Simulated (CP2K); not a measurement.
SnS:

```xyz
2
Lattice="4.1012 0.0000 0.0000 2.0506 3.5518 0.0000 2.0506 1.1839 3.3486" Properties=species:S:1:pos:R:3 pbc="T T T"
Sn    4.1012    2.3678    1.6743
S     0.0000    0.0000    0.0000
```

Measurements of this composition are mostly on another form, of space group No. 62.

Base run:

```yaml
Program: CP2K 2026.2
Functional: PBE
Potentials_or_basis: POTENTIAL_UZH Sn GTH-PBE-q4, S GTH-PBE-q6; TZVP-MOLOPT-PBE-GTH basis
Density_cutoff: 6123 eV
k_mesh: 8 × 8 × 8
Occupations: gaussian, width 0.02 eV
Spin: no spin polarisation
```

Its results: band gap on the k mesh 0.60 eV, direct; pressure 2.1 GPa.

Task: The run is repeated on the same cell with these changes: functional from PBE to PBEsol; occupations from gaussian, width 0.02 eV to gaussian, width 0.1 eV. What comes out?

Result: Band gap on the k mesh 0.67 eV, indirect (least direct gap 0.72 eV); pressure 0.5 GPa.

Caveats: spin-orbit coupling is left out, which moves the levels of the heavy elements; the basis of atomic orbitals isn't converged, which shifts pressures, moduli and gaps; the potentials were made for another functional, which shifts forces and pressure (some runs).

A k mesh can miss the band edges.

Wall time of the runs with 2 atoms in the input: PBE single point, 17 s; PBEsol single point, 19 s. They ran on one thread of Arm Neoverse V1. Launch command: `OMP_NUM_THREADS=1 cp2k.psmp -i sns_scf.inp -o sns_scf.out`. Each time covers all that its run computed. The hosts were shared with other jobs, which can slow a run.
